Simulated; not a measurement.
All numbers below come from an electronic-structure code, DFT PBE, scalar-relativistic, plane waves, PAW. Settings: cutoff 420 eV, Γ-centred meshes spaced at most about 0.3 Å⁻¹, and about 0.25 Å⁻¹ or finer for metals (2π included), Gaussian smearing. No spin polarisation.

Each guess is relaxed in cell and atoms at zero pressure, on a coarse mesh first where it starts far from rest and then on a converged one. The steps can't lower the symmetry of the start, but it can rise. Energies are static (0 K, no zero-point motion).

This guess for Si₂W isn't its lowest structure:

```
CELL_PARAMETERS angstrom
2.69523 -3.57694 0.00000
2.69523 3.57694 0.00000
0.00000 0.00000 2.72238
ATOMIC_POSITIONS crystal
Si 0.00000 0.50000 0.00000
Si 0.50000 0.00000 0.00000
W 0.00000 0.00000 0.00000
```

Question: Where does the relaxation end?

Answer: Cmmm at 17.5 Å³/atom → Cmmm at 19.8 Å³/atom. Conventional cell: a = 5.502 Å, b = 8.082 Å, c = 2.677 Å. Si has 2 W at 2.44 Å and 4 Si at 2.68–2.75 Å; around W lie 4 Si at 2.44 Å and 2 W at 2.68 Å.

```yaml
crystal:
  lattice:
    - [2.75102, -4.04081, 0.00000]
    - [2.75102, 4.04081, 0.00000]
    - [0.00000, 0.00000, 2.67719]
  atoms:
    - { symbol: Si, position: [0.00000, 0.50000, 0.00000] }
    - { symbol: Si, position: [0.50000, 0.00000, 0.00000] }
    - { symbol: W, position: [0.00000, 0.00000, 0.00000] }
```

Question: How far does this end lie above the lowest form of Si₂W relaxed in the same way, and what is that form?

Answer: It lies 1.12 eV/atom above the lowest of the 9 forms computed, a structure that the Crystallography Open Database (COD) lists. Space group I4/mmm (No. 139), tetragonal, a = 3.229 Å, c = 7.867 Å. Si has 5 Si at 2.60–2.64 Å, 5 W at 2.63 Å and 4 Si at 3.23 Å; W has 10 Si at 2.63 Å and 4 W at 3.23 Å. That form has 13.7 Å³/atom and no gap on its mesh, nor has the guess's end. Counting Si atoms around W (those within 1.25 times the shortest such distance or 1.15 times the sum of covalent radii), the guess's end has W 4 and the lowest form has W 10.

These runs have no spin–orbit coupling, which can matter for W.

Some candidate types were left out of the draw beforehand, so a known form may be missing.
